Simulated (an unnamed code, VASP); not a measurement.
# One calculation of MgSi, two programs

File POSCAR:

```
MgSi
1.0
    2.9083940000      0.0000000000      0.0000000000
    0.0000000000      2.9083940000      0.0000000000
    0.0000000000      0.0000000000      4.1034270000
Si Mg
1 1
Direct
    0.5000000000      0.5000000000      0.5000000000
    0.0000000000      0.0000000000      0.0000000000
```

Contents of INCAR.step1:

```
PREC = Accurate
ENCUT = 520
EDIFF = 1E-5
ISMEAR = -1
SIGMA = 0.05
LREAL = False
LASPH = True
NELM = 60
ALGO = Normal
ISIF = 2
LWAVE = True
LCHARG = False
NBANDS = 10
GGA = PE
```

Contents of INCAR.step2:

```
PREC = Accurate
ENCUT = 520
EDIFF = 1E-7
ISMEAR = -1
SIGMA = 0.05
LREAL = False
LASPH = True
NELM = 60
ALGO = Normal
ISIF = 2
LWAVE = False
LCHARG = False
GGA = PE
LHFCALC = True
HFSCREEN = 0.2
AEXX = 0.2
PRECFOCK = Fast
NBANDS = 10
ISTART = 1
```

The input KPOINTS:

```
regular mesh
0
Gamma
  5 5 4
```

input.yaml

```yaml
crystal:
  lattice:
    - [2.908394, 0.0, 0.0]
    - [0.0, 2.908394, 0.0]
    - [0.0, 0.0, 4.103427]
  atoms:
    - { symbol: Si, position: [0.5, 0.5, 0.5] }
    - { symbol: Mg, position: [0.0, 0.0, 0.0] }
hamiltonian:
  xc: { exchange: pbe, correlation: pbe, exx: { coeff: 0.2, omega: 0.2 } }
  pseudopotentials: { kind: paw }
kpoints:
  mp_grid: { grid: [5, 5, 4] }
scf:
  occupations: { method: fermi_dirac, width: 0.05 }
output:
  forces: true
  stress: true
  eigenvalues: true
  write_density: true
  write_potential: true
  elf: true
  volumetric_format: npy
```

The cell comes from a database or a generator and needn't be the stable form of this composition.

Alike in both runs: task single point; functional HSE(alpha, omega); k mesh 5 × 5 × 4; occupations fermi-dirac, width 0.05 eV; no spin polarisation.

```csv
,VASP,unnamed code
version,VASP 6.6.1,unnamed code
potentials or method,"VASP PAW PBE potentials, release 64 (Si, Mg)",unnamed-code PAW
plane-wave cutoff (eV),520,420
valence electrons in the cell,6,14
```

|  | VASP | unnamed code | unnamed code less VASP |
| --- | --- | --- | --- |
| gap on the k mesh at the Fermi level (eV) | none | none | - |
| pressure (GPa) | -0.5 | -0.3 | +0.23 |
| largest component of the traceless stress (GPa) | 3.44 | 3.44 | -0.007 |

A gap of «none» marks a metal or a gap that the smearing closes. The functional is the same, so the differences come from potentials, cutoffs and numerics. The two sets of potentials don't hold the same shells in valence.

Caveats: the k mesh is coarse (spacing up to 0.43 Å⁻¹), so the values aren't converged, least of all with exact exchange; the PAW data sets were made with another functional, which shifts forces and pressure a little (VASP); the PAW data sets come from PBE, with cores solved anew for the run's functional, which leaves a small shift of forces and pressure (unnamed code); the thresholds are loose for stress (unnamed code).

Cost of the runs:

- unnamed code: 8.9 s of wall time on 1 NVIDIA H100 GPU, with 2 threads of an AMD EPYC 7R13 (Zen 3).

Each run was timed once on a host shared with other jobs, which can slow it. A run may also have computed things that aren't shown. The unnamed code was a development build.
